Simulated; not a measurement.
# Mg2TiO4 — coordination and 17O quadrupole coupling

Cell: a computed structure from the Materials Project (it need not be an observed phase).

Space group P4_122 (No. 91); a = 5.9801, c = 8.3982 Å.

| site | Wyckoff | site symmetry | x | y | z |
| --- | --- | --- | --- | --- | --- |
| Mg1 | 4a | .2. | 0.0000 | 0.2476 | 0.0000 |
| Mg4 | 4c | ..2 | 0.2521 | 0.2521 | 0.3750 |
| Ti | 4b | .2. | 0.2371 | 0.5000 | 0.7500 |
| O13 | 8d | 1 | 0.0262 | 0.2622 | 0.7525 |
| O15 | 8d | 1 | 0.2605 | 0.4828 | 0.9838 |

One atom of each set is listed.

The numbers come from a DFT calculation (r2SCAN, plane waves and PAW, scalar-relativistic, 500 eV cutoff, Γ-centred 4×4×3 k-points, Fermi–Dirac smearing 0.02 eV).

Q(17O) = -25.58 mb.

(1) Order the O environments from the weakest to the strongest quadrupole coupling.
A. O13: 1 Ti at 1.90 Å, 3 Mg at 1.98–2.09 Å
B. O15: 2 Ti at 1.97–2.06 Å, 2 Mg at 1.98–2.10 Å

Results:

(1) A (0.481 MHz, η = 0.62), B (0.622 MHz, η = 0.55).

The run behind this (28 atoms in its input) took 2.8 min (wall time) on one thread of Arm Neoverse V1. Command: `dft run input.yaml --threads 1 --pin off --max-ram 2560MiB --backend cpu --events-out ev --progress --plain --runs-dir out`. The host was shared, so the time is rough. The program was a development build.
